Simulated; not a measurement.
Runs of the program on SnSeS. The structure is trigonal, space group P3m1 (No. 156). The conventional cell has a = 3.760 Å, b = 3.760 Å, c = 6.364 Å, α = 90.00°, β = 90.00°, γ = 120.00°. Sn (site symmetry 3m) has 3 S at 2.61 Å and 3 Se at 2.69 Å as nearest neighbours. Se (site symmetry 3m) is surrounded by 3 Sn at 2.69 Å. S (site symmetry 3m) has 3 Sn at 2.61 Å as nearest neighbours. The cell comes from a database or a generator and needn't be the stable form of this composition.

| task | level | cutoff (eV) | gap on the mesh (eV) | pressure (GPa) | V0 of scaled cells (Å³/atom) | B0 (GPa) | largest force (eV/Å) |
| --- | --- | --- | --- | --- | --- | --- | --- |
| equation of state | r2SCAN | - | - | - | 25.95 | 70 | - |
| band structure | PBEsol | 236 | 0.93 | -0.7 | - | - | 0.05 |
| equation of state | PBEsol | - | - | - | (b) | 68 | - |
| equation of state | LDA | - | - | - | 25.10 | 73 | - |
| band structure | LDA | 237 | 0.85 | (a) | - | - | 0.08 |
| band structure | r2SCAN | 236 | 1.29 | -0.1 | - | - | 0.02 |

Alike in all rows: potentials or basis all-electron LAPW, scalar-relativistic; no spin polarisation; cell as given; k mesh 8 × 8 × 4; smearing fermi-dirac 0.05 eV; basis error allowed 0.002 eV/atom.

Problem. Estimate the missing entries.

Solution. (a) -2.3; (b) 25.70.

Caveats: the cell was scaled at fixed shape and fractional positions, which overstates the stiffness of a crystal with free parameters, most of all of layers and chains (some runs); spin-orbit coupling is left out, which moves the levels of the heavy elements (some runs); this functional lacks dispersion, which binds the layers, so the pressure and a relaxed spacing across them are unreliable (some runs).

A k mesh can miss the band edges, and the runs leave out spin-orbit coupling on Se, Sn.

Runs at the PBE level aren't shown here.

Wall time of the runs with 3 atoms in the input: LDA band structure, 25 s; PBEsol band structure, 25 s; r2SCAN band structure, 30 s; LDA equation of state, 2 min; PBEsol equation of state, 2.1 min; r2SCAN equation of state, 2.6 min. They ran on 2 threads of Arm Neoverse V1 or Arm Neoverse V2. This isn't a like-for-like benchmark. The hosts were shared, and the program was a development build.
